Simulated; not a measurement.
# CuO (P4/mmm): band structure with PBE+U

Aim: the band structure of CuO with PBE+U.

All numbers are computed with an electronic-structure code; they aren't measurements. Logs are shortened: lines on timing, memory, paths and dates and some standing lists are left out, and cuts for length are marked.

## (1) Starting point

It takes space group P4/mmm (No. 123, tetragonal). Conventional cell: a = 4.161 Å, b = 4.161 Å, c = 3.888 Å, α = 90.00°, β = 90.00°, γ = 90.00°. Cu (site symmetry mmm) has 4 O at 1.94 to 2.08 Å as nearest neighbours. Cu (site symmetry 4/mmm) is surrounded by 6 O at 1.94 to 2.08 Å. Around O (site symmetry 4/mmm) lie 6 Cu at 1.94 to 2.08 Å. Around O (site symmetry mmm) lie 4 Cu at 1.94 to 2.08 Å.

Measurements of this composition are mostly on another form, of space group No. 15.

## (2) Band structure, PBE+U

input.yaml reads:

```yaml
crystal:
  lattice:
    - [4.160937, 0.0, 0.0]
    - [0.0, 4.160937, 0.0]
    - [0.0, 0.0, 3.887643]
  atoms:
    - { symbol: Cu, position: [0.5, 0.0, 0.5] }
    - { symbol: Cu, position: [0.0, 0.5, 0.5] }
    - { symbol: Cu, position: [0.0, 0.0, 0.0] }
    - { symbol: O, position: [0.0, 0.0, 0.5] }
    - { symbol: O, position: [0.5, 0.0, 0.0] }
    - { symbol: O, position: [0.0, 0.5, 0.0] }
hamiltonian:
  xc: pbe
  pseudopotentials: { kind: paw }
  hubbard: { sites: [{ species: Cu, l: d, u_eff: 5.3 }] }
kpoints:
  mp_grid: { grid: [7, 7, 7] }
  band_path:
    path:
      - [[0.0, 0.0, 0.0], [0.0, 0.5, 0.0], [0.5, 0.5, 0.0], [0.0, 0.0, 0.0], [0.0, 0.0, 0.5], [0.0, 0.5, 0.5], [0.5, 0.5, 0.5], [0.0, 0.0, 0.5]]
      - [[0.0, 0.5, 0.0], [0.0, 0.5, 0.5]]
      - [[0.5, 0.5, 0.0], [0.5, 0.5, 0.5]]
    npoints: 14
scf:
  occupations: { method: fermi_dirac, width: 0.05 }
  n_extra_bands: 15
output:
  forces: true
  stress: true
  eigenvalues: true
  fatbands: false
  write_density: true
  write_potential: true
  elf: true
  volumetric_format: npy
```

Potentials or basis: built-in PAW.

On the command line:

```
dft run input.yaml --threads 2 --pin off --max-ram 5632MiB --backend cpu --events-out ev --progress --plain --runs-dir out
```

The log of the run:

```text
Warning: RAYON_NUM_THREADS=2 ignored (pool sized by the plan → 2); use --threads N
Cu: projections on atomic orbitals take those of the free atom [Ne] 3s2 3p6 3d10 4s1, of charge +0.00 (hamiltonian.pseudopotentials.projection_atoms); the dataset's partial waves leave at most 2.0e-6 of an orbital's norm unspanned inside its sphere
O: projections on atomic orbitals take those of the free atom [He] 2s2 2p4, of charge +0.00 (hamiltonian.pseudopotentials.projection_atoms); the dataset's partial waves leave at most 1.9e-8 of an orbital's norm unspanned inside its sphere
scf.n_extra_bands = 15 over 38 filled bands (N_el = 75.0): the run solves 53 bands
Engine: dft, x86_64-unknown-linux-gnu
Pseudopotentials: kind: paw
Pseudopotential: Cu, paw, valence charge 19, recommended cutoff 420 eV (normal), Cu.paw
Pseudopotential: O, paw, valence charge 6, recommended cutoff 420 eV (normal), O.paw
Functional definition: PBE
  parameter kappa = 0.804
  parameter beta = 0.06672455060314922
  exchange = pbe_x(kappa = kappa, mu = beta*pi^2/3)
  correlation = pbe_c(beta = beta)
Crystal: 6 atoms, lattice volume = 67.308 Å³
Basis set: ecut = 420 eV, 1309 PW (Γ), exchange–correlation on 60×60×54 points (8 copies of the dense FFT grid, shifted against one another)
Bands: 53, of which v1, the nominal top of the filled ones, is band 38 counted from 1 (37 counted from 0)
Symmetry: 16 space group operations
Space group: P4/mmm (ITA 123), of the structure as read, at distance tolerance 4.1e-5 Å
k-points: 40 of 343
Non-local potential: Cu, projectors of the file, l = 0: 3, l = 1: 2, l = 2: 3, l = 3: 1
Non-local potential: O, projectors of the file, l = 0: 2, l = 1: 2, l = 2: 1
PAW form: soft (Blöchl's): semilocal exchange-correlation on the pseudo side does not see the compensation charge
PAW one-centre angular grid: Cu, 590 points (default); XC on 64 Gauss nodes
PAW one-centre angular grid: O, 110 points (default); XC on 64 Gauss nodes
Initial density: superposition of atomic densities (chi_scale 0.1, normalization cell, long waves of neutral atoms under a Hubbard term (reshape's long-wave potential 0.03 eV rms, cloud 1.98 Å wide))
Initial wavefunctions: pseudopotential atomic-orbital guess
Functional: x = pbe(κ = 0.804, μ = 0.2195149727645171), c = pbe(β = 0.06672455060314922)
SCF iter   1: F=—  HF=-21568.805724 eV  |F-HF|=—  |Δ(HF+E_count)|=         —  Δρ=9.22e-2  dr2=4.08e0  ethr=3.10e-3  ⟨swp⟩=5.4  Hψ=7479  notcnv=0  defer=45
preconditioner: auto → LDOS  [metal: Δε(μ)=0.049 eV  Ē_g=16.894 eV  σ=0.050 eV  W_gap=0.24  n_scr=26 (ndim 8)  ℏωp=32.3 eV  f_vac=0.111  D(μ)=3.70/eV (n_scr^D=30)  β→1.0]
SCF iter   2: F=—  HF=-21575.401318 eV  |F-HF|=—  |Δ(HF+E_count)|=    6.60e0  Δρ=3.30e-1  dr2=4.98e1  ethr=3.10e-3  ⟨swp⟩=3.1  Hψ=4694  notcnv=0  defer=335  recentre
SCF iter   3: F=—  HF=-21568.679557 eV  |F-HF|=—  |Δ(HF+E_count)|=    6.72e0  Δρ=6.94e-2  dr2=2.09e0  ethr=3.10e-3  ⟨swp⟩=3.1  Hψ=4906  notcnv=0  defer=355
SCF iter   4: F=—  HF=-21568.607344 eV  |F-HF|=—  |Δ(HF+E_count)|=   7.22e-2  Δρ=2.94e-2  dr2=2.10e-1  ethr=2.79e-3  ⟨swp⟩=2.0  Hψ=2727  notcnv=0  defer=352
SCF iter   5: F=—  HF=-21568.705568 eV  |F-HF|=—  |Δ(HF+E_count)|=   9.82e-2  Δρ=2.16e-2  dr2=1.61e-1  ethr=2.81e-4  ⟨swp⟩=2.2  Hψ=2948  notcnv=0  defer=352
SCF iter   6: F=—  HF=-21568.707731 eV  |F-HF|=—  |Δ(HF+E_count)|=   2.16e-3  Δρ=9.92e-3  dr2=2.68e-2  ethr=2.15e-4  ⟨swp⟩=2.0  Hψ=2342  notcnv=0  defer=350
SCF iter   7: F=—  HF=-21568.706532 eV  |F-HF|=—  |Δ(HF+E_count)|=   1.20e-3  Δρ=6.80e-3  dr2=1.32e-2  ethr=3.57e-5  ⟨swp⟩=1.3  Hψ=1858  notcnv=0  defer=350
SCF iter   8: F=—  HF=-21568.705724 eV  |F-HF|=—  |Δ(HF+E_count)|=   8.08e-4  Δρ=1.79e-3  dr2=1.02e-3  ethr=1.76e-5  ⟨swp⟩=2.1  Hψ=2612  notcnv=0  defer=350
SCF iter   9: F=—  HF=-21568.706344 eV  |F-HF|=—  |Δ(HF+E_count)|=   6.20e-4  Δρ=2.06e-3  dr2=1.89e-3  ethr=1.36e-6  ⟨swp⟩=2.1  Hψ=2906  notcnv=0  defer=351
SCF iter  10: F=—  HF=-21568.706298 eV  |F-HF|=—  |Δ(HF+E_count)|=   4.59e-5  Δρ=5.60e-4  dr2=1.30e-4  ethr=1.36e-6  ⟨swp⟩=2.0  Hψ=2579  notcnv=0  defer=351
SCF iter  11: F=—  HF=-21568.706299 eV  |F-HF|=—  |Δ(HF+E_count)|=   1.26e-6  Δρ=2.04e-4  dr2=1.09e-5  ethr=1.74e-7  ⟨swp⟩=2.0  Hψ=3116  notcnv=0  defer=351
SCF iter  12: F=—  HF=-21568.706315 eV  |F-HF|=—  |Δ(HF+E_count)|=   1.53e-5  Δρ=8.82e-5  dr2=1.96e-6  ethr=1.45e-8  ⟨swp⟩=2.0  Hψ=2586  notcnv=0  defer=351
SCF iter  13: F=—  HF=-21568.706317 eV  |F-HF|=—  |Δ(HF+E_count)|=   2.25e-6  Δρ=3.89e-5  dr2=3.84e-7  ethr=2.61e-9  ⟨swp⟩=2.0  Hψ=2452  notcnv=0  defer=351
SCF iter  14: F=-21568.706317 eV  HF=-21568.706317 eV  |F-HF|=2.35e-8  |Δ(HF+E_count)|=   2.49e-7  Δρ=1.66e-5  dr2=5.08e-8  ethr=1.33e-10  ⟨swp⟩=13.6  Hψ=15464  notcnv=0
SCF 1 converged in 14 iterations: F = -21568.706317 eV  dr2 = 5.08e-8
NSCF: frozen V_eff on 129 k-points
SCF converged after 14 iterations
Free energy (F): -21568.706317 eV
Harris-Foulkes:  -21568.706317 eV  (|F-HF|=2.35e-8)
Internal energy: -21568.679970 eV  (E = F + TS)
E sigma→0 (E₀):  -21568.693144 eV
Entropy (-TS):   -0.026347 eV (-4.391 meV/atom)
Fermi energy:    9.376524 eV
--- Per-component energies (eV) ---
  E_band       = -1456.842866
  E_kinetic    = 1415.141278
  E_local      = -16126.219308  (includes V_loc(G=0)·N_el)
  E_nonlocal   = 1340.067645
  E_hartree    = 7047.476241
  E_xc         = -483.116151
  E_vxc        = -620.019727  (∫ρ·V_xc dr)
  E_hubbard    = 3.112402  (on-site DFT+U / exact-exchange correction)
  E_vhub       = -69.675531  (the Hubbard potential's part of the band-sum identity)
  E_paw        = -5478.310195  (= ΣΔE_a)
  E_vpaw       = -1491.106420  (= ΣTr[D̂ρ^β])
  E_aug_tail   = 0.008001  (compensation charges beyond the density's cutoff)
  E_ewald      = -9286.839884
  E_smearing   = -0.026347  (= −TS)
  E_closure    = -0.000000  (closes the sum)
  Σ components = -21568.706317   (vs F -21568.706317, Δ=0.00e0)
--- Forces (eV/Å), atoms counted from 1 ---
  atom   1  Cu     0.00000000    -0.00000000    -0.00000000
  atom   2  Cu     0.00000000    -0.00000000     0.00000000
  atom   3  Cu     0.00000000    -0.00000000     0.00000000
  atom   4  O     -0.00000000    -0.00000000     0.00000000
  atom   5  O      0.00000000     0.00000000     0.00000000
  atom   6  O      0.00000000    -0.00000000     0.00000000
  max |Σ_I F_I| component: 1.03e-27 eV/Å
--- Stress (GPa, compression-positive) ---
        3.740575      -0.000000       0.000000
       -0.000000       3.740575       0.000000
        0.000000       0.000000       7.079594
  P = ⅓ Tr σ = 4.8536 GPa (48.536 kbar)
--- Band table (eV; the first three rows and the last of 40) ---
  k-point 0: bands = ["-101.8739", "-101.3952", "-101.3949", "-59.3423", "-59.2246", "-59.2246", "-58.9116", "-58.9104", "-58.8350", "-58.8350", "-58.6553", "-58.6553", "-10.0120", "-8.1650", "-7.7644", "4.0108", "4.1577", "4.1577", "4.6487", "4.6487", "4.9486", "5.4686", "5.7329", "5.9511", "5.9511", "6.2459", "6.2840", "6.2840", "6.4368", "6.4633", "6.5420", "6.5902", "6.9695", "7.0245", "7.0245", "7.4202", "7.6502", "8.2755", "8.2755", "11.1901", "16.2332", "17.6851", "18.8005", "18.8005", "21.0681", "21.6339", "23.5473", "24.4839", "24.4839", "25.7508", "25.7508", "28.0544", "28.0703"]
  k-point 1: bands = ["-101.8737", "-101.3953", "-101.3948", "-59.3424", "-59.2246", "-59.2246", "-58.9117", "-58.9105", "-58.8350", "-58.8350", "-58.6553", "-58.6553", "-9.9408", "-8.1557", "-7.7128", "3.6462", "4.0231", "4.0231", "4.5594", "4.5594", "4.9820", "5.4135", "5.5567", "5.6144", "5.7009", "5.8482", "5.8482", "6.2589", "6.4020", "6.4020", "6.4635", "6.7151", "7.2025", "7.2025", "7.4735", "7.8570", "8.1474", "8.4550", "8.4550", "11.8656", "16.5387", "18.0991", "18.5942", "18.5942", "20.2416", "22.5019", "23.6834", "23.9751", "23.9751", "26.1654", "26.1654", "26.4589", "29.1292"]
  k-point 2: bands = ["-101.8733", "-101.3954", "-101.3943", "-59.3425", "-59.2247", "-59.2247", "-58.9119", "-58.9106", "-58.8352", "-58.8352", "-58.6553", "-58.6553", "-9.7684", "-8.1417", "-7.5925", "3.0511", "3.8018", "3.8018", "4.3370", "4.3370", "4.3432", "4.5123", "5.0711", "5.5276", "5.6148", "5.6393", "5.6393", "6.2905", "6.4640", "6.6979", "6.7086", "6.7086", "7.5232", "7.5232", "7.8245", "8.2445", "8.8253", "8.8253", "8.8929", "13.3089", "17.1183", "18.1379", "18.1379", "19.1926", "19.4946", "23.3874", "23.3874", "23.7780", "24.0999", "24.9580", "26.2849", "26.2849", "27.3058"]
  k-point 39: bands = ["-101.8751", "-101.3965", "-101.3965", "-59.3426", "-59.2247", "-59.2247", "-58.9110", "-58.9110", "-58.8404", "-58.8294", "-58.6604", "-58.6504", "-9.3106", "-7.6704", "-7.6365", "1.6558", "2.0550", "2.0569", "3.8504", "3.8695", "3.8955", "3.9593", "3.9671", "5.7055", "5.7422", "5.7896", "5.9375", "6.0769", "6.0914", "6.3237", "7.0858", "7.4261", "7.5487", "8.7376", "9.5172", "10.4697", "10.4717", "10.5877", "10.6115", "12.3072", "16.8990", "18.0844", "18.1794", "19.1253", "19.1399", "21.3044", "21.5296", "24.2518", "26.0609", "26.3227", "26.9142", "27.0372", "27.9707"]
Occupation matrices written to <dir>
```

It took 16 s on 2 threads of AMD EPYC 7R13 (Zen 3), shared host; peak memory 0.69 GiB.

What came out:

| Item | Value |
| --- | --- |
| Free energy | -21568.7063 eV |
| Pressure | 4.9 GPa |
| Band gap on the k mesh | none (metal or under the smearing width) |

Levels at the corners of the path, in eV from the Fermi level:
```csv
point,band 34,band 35,band 36,band 37,band 38,band 39,band 40,band 41,band 42,band 43
Γ,-2.35,-2.35,-1.96,-1.73,-1.10,-1.10,1.81,6.86,8.31,9.42
X,-1.95,-1.86,-1.75,-0.97,-0.82,-0.72,4.50,4.54,9.18,9.26
M,-1.75,-1.66,-0.72,-0.72,-0.43,1.00,4.19,6.89,6.89,9.01
Γ,-2.35,-2.35,-1.96,-1.73,-1.10,-1.10,1.81,6.86,8.31,9.42
Z,-1.62,-1.41,-0.84,-0.23,-0.23,-0.07,5.59,7.32,8.35,8.35
R,-1.52,-0.86,-0.59,-0.17,1.24,1.33,5.24,7.06,8.29,8.78
A,-0.57,0.21,1.24,1.29,1.37,1.37,2.61,7.66,8.97,8.97
Z,-1.62,-1.41,-0.84,-0.23,-0.23,-0.07,5.59,7.32,8.35,8.35
X,-1.95,-1.86,-1.75,-0.97,-0.82,-0.72,4.50,4.54,9.18,9.26
R,-1.52,-0.86,-0.59,-0.17,1.24,1.33,5.24,7.06,8.29,8.78
M,-1.75,-1.66,-0.72,-0.72,-0.43,1.00,4.19,6.89,6.89,9.01
A,-0.57,0.21,1.24,1.29,1.37,1.37,2.61,7.66,8.97,8.97
```

Eigenvalues of the final occupation matrices:
| site | spin | trace | eigenvalues |
| --- | --- | --- | --- |
| site 1 | 1 | 4.80 | 0.84 0.98 0.99 0.99 1.00 |
| site 2 | 1 | 4.80 | 0.84 0.98 0.99 0.99 1.00 |
| site 3 | 1 | 4.71 | 0.85 0.87 1.00 1.00 1.00 |

Caveat: the pressure holds a Pulay correction of +0.7 GPa for the finite cutoff; an odd number of electrons without spin polarisation forces a metal; a magnetic or distorted state may lie lower; the run has no spin polarisation; U without spin polarisation on a metal has little footing.
